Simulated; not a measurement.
**Coordination and ¹⁷O quadrupole coupling in TaNO**

Cell: a COD entry, ions relaxed with PBE at fixed cell.

Space group C2/m (No. 12); a = 12.9862, b = 3.8909, c = 6.7254 Å, β = 107.41°.

```
site  Wyckoff  site symmetry       x       y       z
 Ta1       4i              m  0.6028  0.0000  0.2076
 Ta3       4i              m  0.3103  0.0000  0.1948
  N5       4i              m  0.7595  0.0000  0.1482
  N7       4i              m  0.4455  0.0000  0.1368
  O9       4i              m  0.1338  0.0000  0.2110
 O11       4i              m  0.3597  0.0000  0.4933
```

One atom of each set is listed; the run and its k-mesh use a cell of 12 atoms with edges of 6.78, 6.78, 6.73 Å.

The numbers come from a DFT calculation (PBE, plane waves and PAW (field gradients read without the response of the frozen cores, which leaves them typically 4 to 6 % off), scalar-relativistic, 420 eV cutoff, Γ-centred 7×7×4 k-points, Fermi–Dirac smearing 0.02 eV).

Q(¹⁷O) = -25.58 mb.

(1) Order the O environments from the weakest to the strongest quadrupole coupling.
A. O11: 2 Ta at 1.92 Å, angle 175°
B. O9: 3 Ta at 1.99–2.33 Å

Answers

(1) A (0.834 MHz, η = 0.54), B (1.77 MHz, η = 0.86).

At O11 V_zz points along the line of its two bonds (within 4°). Like point charges on the first shell alone (each adding as 1/d³) would put O11 above O9: the covalent part of each bond and the atoms beyond the first shell count as well.

At this cell the principal stresses reach 5 GPa in size with PBE, which can matter for small gradients. Without spin–orbit coupling the gradients at and beside Ta can be off by some per cent, at some sites by more.

Timing: the run behind this (12 atoms in its input) took 79 s of wall time on one thread of Intel Xeon Platinum 8488C (Sapphire Rapids), with a peak memory of 0.83 GiB. The command was `dft run input.yaml --threads 1 --pin off --max-ram 3072MiB --backend cpu --events-out ev --progress --plain --runs-dir out`. The host was shared, and the program was a development build.
